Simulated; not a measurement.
**How settings move the G0W0 gap of BN (P6_3/mmc)**

A 4-atom cell of BN (P6_3/mmc) from a materials database, relaxed with r2SCAN+rVV10; one-shot G0W0 without spin-orbit coupling. The values are computed, spin-unpolarised, and not measurements.

```cif
data_structure
_symmetry_space_group_name_H-M 'P6_3/mmc'
_symmetry_Int_Tables_number 194
_cell_length_a 2.4992
_cell_length_b 2.4992
_cell_length_c 7.0041
_cell_angle_alpha 90.000
_cell_angle_beta 90.000
_cell_angle_gamma 120.000
_cell_volume 37.89
loop_
_atom_site_label
_atom_site_type_symbol
_atom_site_symmetry_multiplicity
_atom_site_Wyckoff_symbol
_atom_site_fract_x
_atom_site_fract_y
_atom_site_fract_z
_atom_site_occupancy
B1 B 2 c 0.66667 0.33333 0.75000 1
N1 N 2 b 0.00000 0.00000 0.75000 1
```

Gaps are read over the mesh points alone. G0W0 here is at a finite number of bands, screening cutoff and k mesh, not at the basis limit.
```json
{"start": "PBE", "potentials": "PAW", "frequency model": "contour deformation", "mesh": "9×9×4", "empty bands": "113", "screening cutoff (eV)": "120", "Kohn-Sham gap (eV)": "3.66", "G0W0 gap (eV)": "5.10"}
{"start": "PBE", "potentials": "PAW", "frequency model": "contour deformation", "mesh": "9×9×4", "empty bands": "280", "screening cutoff (eV)": "220", "Kohn-Sham gap (eV)": "3.66", "G0W0 gap (eV)": "5.27"}
{"start": "PBE", "potentials": "PAW", "frequency model": "contour deformation", "mesh": "9×9×4", "empty bands": "515", "screening cutoff (eV)": "300", "Kohn-Sham gap (eV)": "3.66", "G0W0 gap (eV)": "5.33"}
{"start": "HSE06", "potentials": "PAW", "frequency model": "contour deformation", "mesh": "9×9×4", "empty bands": "280", "screening cutoff (eV)": "220", "Kohn-Sham gap (eV)": "4.88", "G0W0 gap (eV)": "5.86"}
{"start": "r2SCAN", "potentials": "PAW", "frequency model": "contour deformation", "mesh": "9×9×4", "empty bands": "280", "screening cutoff (eV)": "220", "Kohn-Sham gap (eV)": "4.13", "G0W0 gap (eV)": "5.50"}
{"start": "PBE0", "potentials": "PAW", "frequency model": "contour deformation", "mesh": "9×9×4", "empty bands": "280", "screening cutoff (eV)": "220", "Kohn-Sham gap (eV)": "5.62", "G0W0 gap (eV)": "6.07"}
{"start": "PBE", "potentials": "PAW", "frequency model": "Godby-Needs pole", "mesh": "9×9×4", "empty bands": "280", "screening cutoff (eV)": "220", "Kohn-Sham gap (eV)": "3.66", "G0W0 gap (eV)": "5.21"}
{"start": "PBE", "potentials": "PAW", "frequency model": "contour deformation", "mesh": "12×12×4", "empty bands": "61", "screening cutoff (eV)": "80", "Kohn-Sham gap (eV)": "3.57", "G0W0 gap (eV)": "4.87"}
{"start": "PBE", "potentials": "norm-conserving", "frequency model": "contour deformation", "mesh": "9×9×4", "empty bands": "280", "screening cutoff (eV)": "220", "Kohn-Sham gap (eV)": "3.66", "G0W0 gap (eV)": "5.30"}
```

Over the mesh points the PBE gap of 3.66 eV becomes a quasiparticle gap of 5.33 eV (K to k = (0.111, 0.444, 0)), a change of +1.67 eV. Renormalisation factors Z lie between 0.76 and 0.84.

Raising bands and cutoff together moves the gap by +0.17 eV (120 to 220 eV), then +0.06 eV (220 to 300 eV); the last step is still large, so the basis limit isn't reached. Starting from HSE06 (4.88 eV against PBE's 3.66 eV) gives 5.86 eV, +0.59 eV from G0W0@PBE at the same screening cutoff. Starting from r2SCAN (4.13 eV against PBE's 3.66 eV) gives 5.50 eV, +0.23 eV from G0W0@PBE at the same screening cutoff. Starting from PBE0 (5.62 eV against PBE's 3.66 eV) gives 6.07 eV, +0.80 eV from G0W0@PBE at the same screening cutoff. The Godby-Needs plasmon pole differs from contour deformation by -0.06 eV. Norm-conserving potentials (wave cutoff 1240 eV against 420 eV) shift the quasiparticle gap by +0.03 eV and the PBE gap by 0.00 eV. r2SCAN runs take a wave cutoff of 500 eV.

Coordinates of k points refer to the reciprocal vectors of the primitive cell of the runs.

Cost: 9 timed runs behind this (inputs of 4 atoms) took 22 s to 8.5 min of wall time each (median 54 s), on one NVIDIA H100 GPU, with 4 threads of AMD EPYC 7R13 (Zen 3). The hosts were shared, and the program was a development build.
